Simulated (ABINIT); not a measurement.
The system is ErB2.

```
CELL_PARAMETERS angstrom
3.28000 0.00000 0.00000
-1.64000 2.84056 0.00000
0.00000 0.00000 3.79000
ATOMIC_POSITIONS crystal
Er 0.00000 0.00000 0.00000
B 0.66667 0.33333 0.50000
B 0.33333 0.66667 0.50000
```

| Item | Value |
| --- | --- |
| Program | ABINIT 10.8.3 (patched build) |
| Task | relaxation of cell and atoms |
| Functional | LDA |
| Potentials or basis | JTH PAW LDA v2.0 |
| Cutoff | 544 eV |
| k mesh | 7 × 7 × 5 |
| Occupations | fermi-dirac, width 0.05 eV |
| Spin | collinear spin, ferromagnetic start |
| Starting moments | [3.0, 0.0, 0.0] μB |

At the start: pressure -7.9 GPa; volume 11.77 Å³/atom.

How do energy, volume and symmetry change on relaxing?

Over 6 steps the energy falls by 22.6 meV/atom and the volume is 11.20 Å³/atom (-4.9 %); space group P6/mmm (No. 191, to 0.05 Å); moment 2.75 μB per cell.

The path:
| step | energy change (eV) | largest force (eV/Å) | pressure (GPa) | volume (Å³) |
| --- | --- | --- | --- | --- |
| 1 | 0.0000 | 0.0000 | -7.87 | 35.31 |
| 2 | -0.0419 | 0.0000 | -4.29 | 34.47 |
| 3 | -0.0647 | 0.0000 | 1.12 | 33.37 |
| 4 | -0.0662 | 0.0000 | 0.73 | 33.44 |
| 5 | -0.0678 | 0.0000 | 0.02 | 33.58 |
| 6 | -0.0678 | 0.0000 | 0.00 | 33.59 |

Final structure:
```
CELL_PARAMETERS angstrom
3.18587 0.00000 0.00000
-1.59294 2.75905 0.00000
0.00000 0.00000 3.82089
ATOMIC_POSITIONS crystal
Er 0.00000 0.00000 0.00000
B 0.66667 0.33333 0.50000
B 0.33333 0.66667 0.50000
```

Caveat: the magnetic or orbital state may not be the lowest; without U or exact exchange the f levels are misplaced, which can close gaps and shift moments and volumes.

The LDA cell relaxation behind this (3 atoms in its input) needed 2.2 min of wall time on 4 MPI ranks of AMD EPYC 9R45 (Zen 5). Launch command: `mpirun --bind-to none -np 4 abinit run.abi > log 2>&1`. The host was shared, so the time is rough.
